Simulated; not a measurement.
# Cu3N: the effect of functional

The system is Cu3N.

```
CELL_PARAMETERS angstrom
3.80700 0.00000 0.00000
0.00000 3.80700 0.00000
0.00000 0.00000 3.80700
ATOMIC_POSITIONS crystal
Cu 0.00000 0.00000 0.50000
Cu 0.00000 0.50000 0.00000
Cu 0.50000 0.00000 0.00000
N 0.00000 0.00000 0.00000
```

Alike in all runs:

| Quantity | Value |
| --- | --- |
| Program | unnamed code |
| Task | band structure |
| Potentials or basis | all-electron LAPW, scalar-relativistic |
| Basis error allowed | 0.002 eV/atom |
| k mesh | 7 × 7 × 7 |
| Occupations | fermi-dirac, width 0.05 eV |
| Spin | no spin polarisation |

| functional | cutoff | pressure (GPa) |
| --- | --- | --- |
| PBE | 411 eV (chosen from the basis error) | 1.8 |
| LDA | 411 eV (chosen from the basis error) | -8.7 |
| PBEsol | 410 eV (chosen from the basis error) | ? |
| r2SCAN | 411 eV (chosen from the basis error) | -2.0 |

Task: What does the run with functional PBEsol give?

Result: Pressure -4.2 GPa.

Wall times with 4 atoms in the input: LDA band structure, 16 s; PBEsol band structure, 17 s; PBE band structure, 17 s; r2SCAN band structure, 19 s. They ran on 2 threads of Arm Neoverse V2. This isn't a like-for-like benchmark. The hosts were shared, and the program was a development build.
